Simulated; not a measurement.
NbAl3:

```xyz
4
Lattice="-1.9170 1.9170 4.2925 1.9170 -1.9170 4.2925 1.9170 1.9170 -4.2925" Properties=species:S:1:pos:R:3 pbc="T T T"
Nb    0.0000    0.0000    0.0000
Al    1.9170    0.0000    2.1462
Al    0.0000    1.9170    2.1462
Al    0.0000    0.0000    4.2925
```

The cell comes from a database or a generator and needn't be the stable form of this composition.

- Program: an electronic-structure code
- Task: relaxation of cell and atoms
- Functional: PBE
- Dispersion: D3(BJ)
- Potentials or basis: built-in PAW
- Cutoff: 420 eV (not typed: the program's choice for these potentials)
- k mesh: 10 × 10 × 10
- Occupations: fermi-dirac, width 0.05 eV
- Spin: no spin polarisation

At the start: volume 15.77 Å³/atom.

Where does the relaxation end?

It ends after 5 steps and the volume is 15.44 Å³/atom (-2.1 %); space group I4/mmm (No. 139, to 0.05 Å).

The path:
```csv
step,energy change (eV),largest force (eV/Å),volume (Å³)
1,0.0000,0.0000,63.10
2,-0.0057,0.0000,60.76
3,-0.0128,0.0000,61.77
4,-0.0128,0.0000,61.74
5,-0.0123,0.0000,61.74
```

Final structure:
```cif
data_structure
_symmetry_space_group_name_H-M 'P 1'
_symmetry_Int_Tables_number 1
_cell_length_a 5.0398
_cell_length_b 5.0398
_cell_length_c 5.0398
_cell_angle_alpha 135.623
_cell_angle_beta 135.623
_cell_angle_gamma 64.563
_cell_volume 61.74
loop_
_atom_site_label
_atom_site_type_symbol
_atom_site_fract_x
_atom_site_fract_y
_atom_site_fract_z
_atom_site_occupancy
Nb1 Nb 0.00000 0.00000 0.00000 1
Al1 Al 0.25000 0.75000 0.50000 1
Al2 Al 0.75000 0.25000 0.50000 1
Al3 Al 0.50000 0.50000 0.00000 1
```

Caveat: the plane-wave basis is chosen anew once the cell has moved, so the energies of steps on either side of that aren't comparable; pairwise dispersion overbinds metals, which lowers pressure and volume.

Time and hardware: the PBE+D3(BJ) cell relaxation behind this (4 atoms in its input) took 9.6 s of wall time on 2 threads of Intel Xeon Platinum 8488C (Sapphire Rapids), with a peak memory of 0.49 GiB. Command: `dft run input.yaml --threads 2 --pin off --max-ram 5632MiB --backend cpu --events-out ev --progress --plain --runs-dir out`. The host was shared with other jobs. The program was a development build.
